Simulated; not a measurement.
**CuPd: the effect of functional**

Crystal: CuPd.

```xyz
2
Lattice="1.3635 0.7872 4.2469 -1.3635 0.7872 4.2469 0.0000 -1.5745 4.2469" Properties=species:S:1:pos:R:3 pbc="T T T"
Pd    0.0000    0.0000    6.3703
Cu    0.0000    0.0000    0.0000
```

The cell comes from a database or a generator and needn't be the stable form of this composition.

The cell isn't the ideal one: volume scaled by 1.02.

Alike in all runs:

| Property | Result |
| --- | --- |
| Program | unnamed code |
| Task | single point |
| Potentials or basis | built-in PAW |
| k mesh | 11 × 11 × 11 |
| Occupations | fermi-dirac, width 0.05 eV |
| Spin | no spin polarisation |

```csv
functional,cutoff,pressure (GPa)
LDA,420 eV (not typed: the program's choice for these potentials),-12.7
PBEsol,420 eV (not typed: the program's choice for these potentials),-7.1
r2SCAN,500 eV (not typed: the program's choice for these potentials),?
```

Question: What does the run with functional r2SCAN give?

Answer: Pressure -3.8 GPa.

Caveats: the PAW data sets come from PBE, with cores solved anew for the run's functional, which leaves a small shift of forces and pressure.

Wall times with 2 atoms in the input: PBEsol single point, 6.2 s; LDA single point, 7.5 s; r2SCAN single point, 14 s. They ran on one thread of Intel Xeon at 2.3 GHz. The times give a sense of scale, and aren't a controlled comparison. The hosts were shared, so the times are rough. The program was a development build.
